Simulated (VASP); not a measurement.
Input of a VASP 6.6.1 run:

POSCAR

```
BeTe
1.0
   -0.0611520000      2.7700400000      2.7853660000
    2.7860280000     -0.0495900000      2.7738050000
    2.7203960000      2.6928470000      0.0160420000
Te Be
1 1
Direct
    0.7500000000      0.7500000000      0.7500000000
    0.0000000000      0.0000000000      0.0000000000
```

Contents of INCAR.step1:

```
SYSTEM = BeTe
PREC = Accurate
ENCUT = 500
EDIFF = 1E-5
ISMEAR = -5
SIGMA = 0.05
LREAL = .False.
LASPH = .True.
NELM = 80
ALGO = Normal
ISIF = 2
LWAVE = .True.
LCHARG = .False.
MAGMOM = 0 0 0 0 0 0
LSORBIT = .True.
GGA_COMPAT = .False.
GGA = PE
```

INCAR.step2

```
SYSTEM = BeTe
PREC = Accurate
ENCUT = 500
EDIFF = 1E-6
ISMEAR = -5
SIGMA = 0.05
LREAL = .False.
LASPH = .True.
NELM = 80
ALGO = Normal
ISIF = 2
LWAVE = .False.
LCHARG = .False.
MAGMOM = 0 0 0 0 0 0
LORBIT = 11
LSORBIT = .True.
GGA_COMPAT = .False.
GGA = PE
LHFCALC = .True.
HFSCREEN = 0.2
PRECFOCK = Fast
IVDW = 12
VDW_S6 = 1.0
VDW_S8 = 2.31
VDW_A1 = 0.383
VDW_A2 = 5.685
ISTART = 1
NEDOS = 1001
```

KPOINTS

```
Automatic mesh
0
Gamma
  4 4 4
  0 0 0
```

Potentials or basis: VASP PAW PBE potentials, release 64 (Te, Be).

Launch:

```bash
$ cat potpaw_PBE.64/Te/POTCAR potpaw_PBE.64/Be/POTCAR > POTCAR
$ cp INCAR.step1 INCAR
$ mpirun -np 1 vasp_ncl > vasp.out
$ cp INCAR.step2 INCAR
$ mpirun -np 1 vasp_ncl > vasp.out
```

(1) Estimate the dispersion energy per atom.

(2) Estimate the largest force.

(3) Predict the pressure.

Answers

(1) -0.435 eV.

(2) 0.273 eV/Å.

(3) 0.5 GPa.

Caveat: the k mesh is coarse (spacing up to 0.50 Å⁻¹), so the values aren't converged, least of all with exact exchange; the PAW data sets were made with another functional, which shifts forces and pressure a little.

The VASP run behind this (2 atoms in its input) needed 19 min of wall time on one MPI rank of AMD EPYC 9R14 (Zen 4). The host was shared with other jobs.
